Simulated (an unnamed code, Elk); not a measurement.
# Deep levels in ZrPt

```yaml
crystal:
  lattice:
    - [3.36011, 0.00000, 0.00000]
    - [0.00000, 3.36011, 0.00000]
    - [0.00000, 0.00000, 3.36011]
  atoms:
    - { symbol: Zr, position: [0.50000, 0.50000, 0.50000] }
    - { symbol: Pt, position: [0.00000, 0.00000, 0.00000] }
```

Atom numbers follow the list: Zr1, Pt2.

Structure from Materials Project entry mp-11554 (possibly hypothetical), not relaxed further.

Level of theory: Elk 11.2.3 with local patches, DFT, PBE, all-electron APW+lo, Dirac cores, scalar-relativistic bands.

Sampling and basis: a Γ-centred 10×10×10 k mesh, Fermi–Dirac smearing of 0.0544 eV, R·Kmax = 8 on the mean sphere radius, lmax = 10, no spin polarisation; the unnamed code's LAPW agrees with Elk's plain run of this crystal in finding no gap (where the two part, Elk's levels and gaps are left out).

Levels are Kohn–Sham eigenvalues in eV below the Fermi level. Cores are solved by the Dirac equation on point nuclei, without Breit or QED terms; the bands are scalar-relativistic. These are initial-state values: measured binding energies are usually larger (except deep s levels of the heaviest atoms), while splittings and shifts carry over better.

Zr1 (sphere radius 2.44 bohr, 37.48 e inside): 1s 17812.4, 2s 2463.4, 2p1/2 2254.5, 2p3/2 2168.7, 3s 399.56, 3p1/2 321.81, 3p3/2 308.14, 3d3/2 171.11, 3d5/2 168.61
Pt2 (sphere radius 2.63 bohr, 77.00 e inside): 1s 78313.3, 2s 13745.0, 2p1/2 13171.7, 2p3/2 11442.4, 3s 3226.5, 3p1/2 2969.6, 3p3/2 2589.4, 3d3/2 2162.6, 3d5/2 2080.7, 4s 691.26, 4p1/2 582.34, 4p3/2 491.79, 4d3/2 313.63, 4d5/2 296.80, 5s 98.72

Task: What are the spin–orbit splittings of the core shells of Zr1?

Result: 2p 85.8 eV, 3p 13.7 eV, 3d 2.5 eV.

Shifts from these values (positive: deeper below the Fermi level) under changes of the run:

```json
{"change": "volume scaled by 0.95", "Zr1 1s (eV)": "-0.22", "Zr1 3d5/2 (eV)": "-0.21", "Pt2 1s (eV)": "+0.11", "Pt2 5s (eV)": "+0.14"}
{"change": "functional LDA", "Zr1 1s (eV)": "-26.15", "Zr1 3d5/2 (eV)": "+0.07", "Pt2 1s (eV)": "-63.62", "Pt2 5s (eV)": "+0.09"}
```

Wall times with 2 atoms in the input: unnamed code, 38 s, on one thread of Arm Neoverse V2 or Intel Xeon 6975P-C (Granite Rapids), where recorded. Each time covers all that its run computed. Some hosts were shared, so the times are rough. The unnamed code was a development build.
